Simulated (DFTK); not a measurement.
# SnO2 (Cassiterite) (P4_2/mnm) in DFTK: further runs, part 2 of 2

DFTK 0.8.2. Earlier steps stand in the parts before.

**5. Single point, PBEsol, 11.21 Å³/atom (volume scaled by 0.94)**

File run.jl:

```julia
using DFTK
using PseudoPotentialData
using Unitful, UnitfulAtomic
using LinearAlgebra, Printf
using AtomsBase
include("save.jl")
disable_threading()

cell = [[4.738, 0.0, 0.0],
        [0.0, 4.738, 0.0],
        [0.0, 0.0, 3.1865]]u"Å"
system = periodic_system([:Sn => [0.5, 0.5, 0.5],
                          :Sn => [0.0, 0.0, 0.0],
                          :O => [0.8071, 0.1929, 0.5],
                          :O => [0.6929, 0.6929, 0.0],
                          :O => [0.1929, 0.8071, 0.5],
                          :O => [0.3071, 0.3071, 0.0]],
                         cell; fractional=true)
lattice   = austrip.(hcat(cell_vectors(system)...))
symbols   = atomic_symbol(system, :) .|> Symbol
positions = [lattice \ austrip.(position(system, i)) for i in 1:length(system)]
pseudopotentials = Dict(:O => "O.upf", :Sn => "Sn.upf")
elements = Dict(s => ElementPsp(s, pseudopotentials; rcut=10.0) for s in unique(symbols))
atoms    = [elements[s] for s in symbols]

build_model(lattice, positions; symmetries=true) =
    model_DFT(lattice, atoms, positions;
              functionals=PBEsol(),
              temperature=austrip(0.05u"eV"),
              smearing=Smearing.FermiDirac(),
              symmetries)
Ecut  = 30.0  # hartree
kgrid = [4, 4, 5]
tol   = 1e-6
to_GPa = ustrip(uconvert(u"GPa", 1u"hartree/bohr^3"))

results["points"] = []
for scale in [0.94, 0.96, 0.98, 1.0, 1.02, 1.04, 1.06]
    println("\n=== scale = ", scale)
    model = build_model(cbrt(scale) * lattice, positions)
    basis = PlaneWaveBasis(model; Ecut, kgrid)
    t0 = time()
    scfres = self_consistent_field(basis;
                                   tol,
                                   nbandsalg=AdaptiveBands(model; n_bands_converge=33))
    seconds = time() - t0
    @printf "SCF: %d iterations, %.1f s\n" scfres.n_iter seconds
    forces = compute_forces_cart(scfres)
    stress = compute_stresses_cart(scfres)
    @printf "V = %.5f Å^3  F = %.8f Ha  max force = %.5f eV/Å  p = %.4f GPa\n" ustrip(auconvert(u"Å^3", model.unit_cell_volume)) scfres.energies.total ustrip(auconvert(u"eV/Å", maximum(norm, forces))) (-tr(stress) / 3 * to_GPa)
    push!(results["points"], save_scf!(scfres; forces, stress, d=Dict{String,Any}("seconds" => seconds, "n_matvec" => get(scfres, :n_matvec, 0))))
end

# third-order Birch-Murnaghan fit in x = V^(-2/3)
V = [0.94, 0.96, 0.98, 1.0, 1.02, 1.04, 1.06] * abs(det(lattice))
E = [p["total"] for p in results["points"]]
x = V .^ (-2 / 3)
c = [x .^ 0 x x .^ 2 x .^ 3] \ E
Δ = c[3]^2 - 3c[2] * c[4]
if Δ > 0
    x0 = (-c[3] + sqrt(Δ)) / 3c[4]
    B0 = 4 / 9 * x0^(7 / 2) * (2c[3] + 6c[4] * x0)
    @printf "V0 = %.4f Å^3  B0 = %.2f GPa\n" ustrip(auconvert(u"Å^3", x0^(-3 / 2))) B0 * to_GPa
end
```

Started as:

```console
julia --threads=1 run.jl  # one pass of the loop, scale = 0.94; save.jl only writes the numbers to a file and isn't shown; printed stress counts tension as positive
```

Hardware: 1 thread of Intel Xeon Platinum 8488C (Sapphire Rapids), shared host.

The run converged. Its results:

```yaml
Free_energy: -5626.9425 eV
Largest_force: 0.447 eV/Å
Band_gap_on_the_k_mesh: 1.85 eV, direct
```

Caveat: the cutoff is short for these potentials, so energies and forces aren't converged, fitted volumes are rough and the log's stress (off by 3 to 10 GPa or more in trials) isn't used; the potentials were made for another functional, which shifts forces and pressure; spin-orbit coupling is left out, which moves the levels of the heavy elements.

**6. Single point, PBEsol, 11.45 Å³/atom (volume scaled by 0.96)**

run.jl is that of step 5.

Potentials or basis: SPMS 1.0 (PBE).

Started as:

```console
julia --threads=1 run.jl  # one pass of the loop, scale = 0.96; save.jl only writes the numbers to a file and isn't shown; printed stress counts tension as positive
```

Hardware: 1 thread of Intel Xeon Platinum 8488C (Sapphire Rapids), shared host.

Results (log left out):

```
Free energy            : -5627.0848 eV
Largest force          : 0.352 eV/Å
Band gap on the k mesh : 1.59 eV, direct
```

Caveat: the cutoff is short for these potentials, so energies and forces aren't converged, fitted volumes are rough and the log's stress (off by 3 to 10 GPa or more in trials) isn't used; the potentials were made for another functional, which shifts forces and pressure; spin-orbit coupling is left out, which moves the levels of the heavy elements.

**7. Single point, PBEsol, 11.68 Å³/atom (volume scaled by 0.98)**

run.jl is that of step 6.

Started as:

```console
julia --threads=1 run.jl  # one pass of the loop, scale = 0.98; save.jl only writes the numbers to a file and isn't shown; printed stress counts tension as positive
```

The run converged. Its results:

```
Free energy            : -5627.1778 eV
Largest force          : 0.262 eV/Å
Band gap on the k mesh : 1.34 eV, direct
```

Caveat: the cutoff is short for these potentials, so energies and forces aren't converged, fitted volumes are rough and the log's stress (off by 3 to 10 GPa or more in trials) isn't used; the potentials were made for another functional, which shifts forces and pressure; spin-orbit coupling is left out, which moves the levels of the heavy elements.

**8. Single point, PBEsol, 11.92 Å³/atom**

run.jl is that of step 7.

Started as:

```console
julia --threads=1 run.jl  # one pass of the loop, scale = 1.0; save.jl only writes the numbers to a file and isn't shown; printed stress counts tension as positive
```

The run converged. Its results:

```yaml
Free_energy: -5627.2291 eV
Largest_force: 0.178 eV/Å
Band_gap_on_the_k_mesh: 1.10 eV, direct
```

Caveat: the cutoff is short for these potentials, so energies and forces aren't converged, fitted volumes are rough and the log's stress (off by 3 to 10 GPa or more in trials) isn't used; the potentials were made for another functional, which shifts forces and pressure; spin-orbit coupling is left out, which moves the levels of the heavy elements.

**9. Single point, PBEsol, 12.16 Å³/atom (volume scaled by 1.02)**

run.jl is that of step 8.

Potentials or basis: SPMS 1.0 (PBE).

Started as:

```console
julia --threads=1 run.jl  # one pass of the loop, scale = 1.02; save.jl only writes the numbers to a file and isn't shown; printed stress counts tension as positive
```

The run converged. Its results:

* Free energy: -5627.2407 eV
* Largest force: 0.103 eV/Å
* Band gap on the k mesh: 0.87 eV, direct

Caveat: the cutoff is short for these potentials, so energies and forces aren't converged, fitted volumes are rough and the log's stress (off by 3 to 10 GPa or more in trials) isn't used; the potentials were made for another functional, which shifts forces and pressure; spin-orbit coupling is left out, which moves the levels of the heavy elements.

**10. Single point, PBEsol, 12.40 Å³/atom (volume scaled by 1.04)**

run.jl is that of step 9.

Started as:

```console
julia --threads=1 run.jl  # one pass of the loop, scale = 1.04; save.jl only writes the numbers to a file and isn't shown; printed stress counts tension as positive
```

Hardware: 1 thread of Intel Xeon Platinum 8488C (Sapphire Rapids), shared host.

Results (log left out):

| Quantity | Value |
| --- | --- |
| Free energy | -5627.2195 eV |
| Largest force | 0.031 eV/Å |
| Band gap on the k mesh | 0.65 eV, direct |

Caveat: the cutoff is short for these potentials, so energies and forces aren't converged, fitted volumes are rough and the log's stress (off by 3 to 10 GPa or more in trials) isn't used; the potentials were made for another functional, which shifts forces and pressure; spin-orbit coupling is left out, which moves the levels of the heavy elements.

**11. Single point, PBEsol, 12.64 Å³/atom (volume scaled by 1.06)**

run.jl is that of step 10.

Started as:

```console
julia --threads=1 run.jl  # one pass of the loop, scale = 1.06; save.jl only writes the numbers to a file and isn't shown; printed stress counts tension as positive
```

Hardware: 1 thread of Intel Xeon Platinum 8488C (Sapphire Rapids), shared host.

The run converged. Its results:

- Free energy: -5627.1629 eV
- Largest force: 0.035 eV/Å
- Band gap on the k mesh: 0.45 eV, direct

Caveat: the cutoff is short for these potentials, so energies and forces aren't converged, fitted volumes are rough and the log's stress (off by 3 to 10 GPa or more in trials) isn't used; the potentials were made for another functional, which shifts forces and pressure; spin-orbit coupling is left out, which moves the levels of the heavy elements.

**12. Equation of state, RPBE**

Changes to run.jl since step 11:

```diff
@@ -4,3 +4,2 @@
 using LinearAlgebra, Printf
-using AtomsBase
 include("save.jl")
@@ -8,15 +7,6 @@
 
-cell = [[4.738, 0.0, 0.0],
-        [0.0, 4.738, 0.0],
-        [0.0, 0.0, 3.1865]]u"Å"
-system = periodic_system([:Sn => [0.5, 0.5, 0.5],
-                          :Sn => [0.0, 0.0, 0.0],
-                          :O => [0.8071, 0.1929, 0.5],
-                          :O => [0.6929, 0.6929, 0.0],
-                          :O => [0.1929, 0.8071, 0.5],
-                          :O => [0.3071, 0.3071, 0.0]],
-                         cell; fractional=true)
-lattice   = austrip.(hcat(cell_vectors(system)...))
-symbols   = atomic_symbol(system, :) .|> Symbol
-positions = [lattice \ austrip.(position(system, i)) for i in 1:length(system)]
+lines     = readlines("POSCAR")
+lattice   = austrip(1u"Å") * parse(Float64, lines[2]) * hcat([parse.(Float64, split(l)) for l in lines[3:5]]...)
+symbols   = vcat([fill(Symbol(s), parse(Int, n)) for (s, n) in zip(split(lines[6]), split(lines[7]))]...)
+positions = [parse.(Float64, split(l)[1:3]) for l in lines[9:8+length(symbols)]]
 pseudopotentials = Dict(:O => "O.upf", :Sn => "Sn.upf")
@@ -27,3 +17,3 @@
     model_DFT(lattice, atoms, positions;
-              functionals=PBEsol(),
+              functionals=[:gga_x_rpbe, :gga_c_pbe],
               temperature=austrip(0.05u"eV"),
@@ -31,3 +21,3 @@
               symmetries)
-Ecut  = 30.0  # hartree
+Ecut  = 35.0  # hartree
 kgrid = [4, 4, 5]
```

File POSCAR:

```
SnO2
1.0
    4.7380000000      0.0000000000      0.0000000000
    0.0000000000      4.7380000000      0.0000000000
    0.0000000000      0.0000000000      3.1865000000
Sn O
2 4
Direct
    0.5000000000      0.5000000000      0.5000000000
    0.0000000000      0.0000000000      0.0000000000
    0.8071000000      0.1929000000      0.5000000000
    0.6929000000      0.6929000000      0.0000000000
    0.1929000000      0.8071000000      0.5000000000
    0.3071000000      0.3071000000      0.0000000000
```

Potentials or basis: SG15 1.2 (PBE).

Started as:

```console
julia --threads=1 run.jl  # save.jl only writes the numbers to a file and isn't shown; printed stress counts tension as positive
```

It converged, with:

- Equilibrium volume: 12.80 Å³/atom (rough: see the caveat)
- Bulk modulus at fixed shape and positions: 166 GPa (rough)

Energy against volume, from the lowest point:
```tsv
volume (Å³/atom)	energy (meV/atom)
11.207	132.57
11.445	91.57
11.684	59.32
11.922	34.66
12.161	17.27
12.399	5.78
12.637	0.00
```

Caveat: the k mesh is coarse (spacing up to 0.39 Å⁻¹), so the values aren't converged; the minimum lies near or beyond the end of the volumes run; the cutoff is short for these potentials, so energies and forces aren't converged, fitted volumes are rough and the log's stress (off by 3 to 10 GPa or more in trials) isn't used; the cell was scaled at fixed shape and fractional positions, which overstates the stiffness of a crystal with free parameters, most of all of layers and chains; the potentials were made for another functional, which shifts forces and pressure.

**13. Overview**

| task | level | potentials or basis | cutoff (eV) | mesh quality | gap on the mesh (eV) | largest force (eV/Å) |
| --- | --- | --- | --- | --- | --- | --- |
| band structure | PBE | in-house norm-conserving set (PBE, scalar relativistic) | 1252 | not flagged | 1.28 | 0.28 |
| band structure | PBEsol | SG15 1.2 (PBE) | 952 | not flagged | 1.15 | 0.16 |
| equation of state | PBEsol | SPMS 1.0 (PBE) | 816 | coarse | - | - |
| equation of state | RPBE | SG15 1.2 (PBE) | 952 | coarse | - | - |

Alike in all rows: no spin polarisation; cell as given; k mesh 4 × 4 × 5; smearing fermi-dirac 0.05 eV.

Caveats: some runs use coarse meshes; the potentials were made for another functional, which shifts forces and pressure (some runs); spin-orbit coupling is left out, which moves the levels of the heavy elements (some runs); the cell was scaled at fixed shape and fractional positions, which overstates the stiffness of a crystal with free parameters, most of all of layers and chains (some runs); the fit of the energies and the printed pressures disagree (some runs); the minimum lies near or beyond the end of the volumes run (some runs).

Absolute energies hang on the potentials; compare differences alone.
